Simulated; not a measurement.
**Hg on a Zn site in ZnS, calculated**

All numbers are calculated (PBEsol, no spin polarisation, no spin-orbit coupling; PAW set soft_2, 420 eV, k-mesh 2×2×2 shifted by half a step), not measured.

The relaxed host crystal (Kohn–Sham gap 2.09 eV):

```
CELL_PARAMETERS angstrom
0.00000 2.67807 2.67807
2.67807 0.00000 2.67807
2.67807 2.67807 0.00000
ATOMIC_POSITIONS crystal
Zn 0.00000 0.00000 0.00000
S 0.25000 0.25000 0.25000
```

Supercell of 32 atoms, rows of the matrix [[1,1,-3],[1,1,1],[1,-3,1]] times the cell vectors; Hg on a Zn site at (0.000, 0.000, 0.000) in fractions of the cell above. Atoms are relaxed at the host's cell.

**Question.** How does the lattice relax around the defect, and where do the electrons go?

**Answer.** Distances from the Hg atom (Å), by shell of the perfect crystal:

```
shell  perfect crystal  relaxed, charge 0
  4 S             2.32               2.49
```

| charge | gap of the cell on the mesh (eV) | carriers |
| --- | --- | --- |
| 0 | 3.26 | none in the bands |

On this mesh the host's own supercell has a gap of 3.74 eV.

Formation energy of the neutral defect: 1.45 eV, taking atoms from and to the elements' standard states (no corrections for gases), so it belongs to those chemical potentials alone.

Relaxed cell at charge 0:

```
ZnS Hg_Zn charge 0
1.0
    -5.3561   -5.3561    5.3561
     5.3561    5.3561    5.3561
    -5.3561    5.3561   -5.3561
Hg Zn S
1 15 16
Direct
  0.2500 0.5000 0.2500
  0.5028 0.5000 0.9971
  0.2500 0.7528 0.9971
  0.7500 0.5000 0.7500
  0.5029 0.7529 0.7556
  0.2500 0.0000 0.7500
  0.9971 0.5000 0.5028
  0.7556 0.7529 0.5029
  0.5029 0.0056 0.5029
  0.2500 0.2471 0.5028
  0.9971 0.7528 0.2500
  0.7500 0.0000 0.2500
  0.5028 0.2471 0.2500
  0.9972 0.9944 0.9972
  0.7444 0.2472 0.9972
  0.9972 0.2472 0.7444
  0.9817 0.2317 0.9817
  0.2500 0.2495 0.7520
  0.9995 0.5000 0.7520
  0.5005 0.2526 0.5005
  0.2500 0.5000 0.5183
  0.0026 0.7505 0.5005
  0.7520 0.2495 0.2500
  0.5183 0.5000 0.2500
  0.2500 0.7683 0.2500
  0.9995 0.0020 0.2500
  0.7520 0.5000 0.9995
  0.5005 0.7505 0.0026
  0.2500 0.0020 0.9995
  0.7480 0.7474 0.7480
  0.4974 0.9980 0.7480
  0.7480 0.9980 0.4974
```

Caveats: semilocal functionals make gaps too small, which shifts levels too; small supercell, so energies and levels can be off by tenths of an eV; the atoms kept the symmetry of the start, so a distorted state could lie lower.

Time and hardware: 4 of the runs behind this (inputs of 2 to 32 atoms) took 0.79 to 25 s of wall time each, on 8 threads of Arm Neoverse V2. For example: PBEsol cell relaxation (2 atoms), 1.5 s; PBEsol single point (32 atoms), 6.4 s; PBEsol relaxation (32 atoms), 25 s. Launch command: `dft run input.yaml --threads 8 --pin off --max-ram 16384MiB --backend cpu --events-out ev --progress --plain --runs-dir out`. This isn't a like-for-like benchmark. The machines were shared, so the times are rough. The program was a development build.
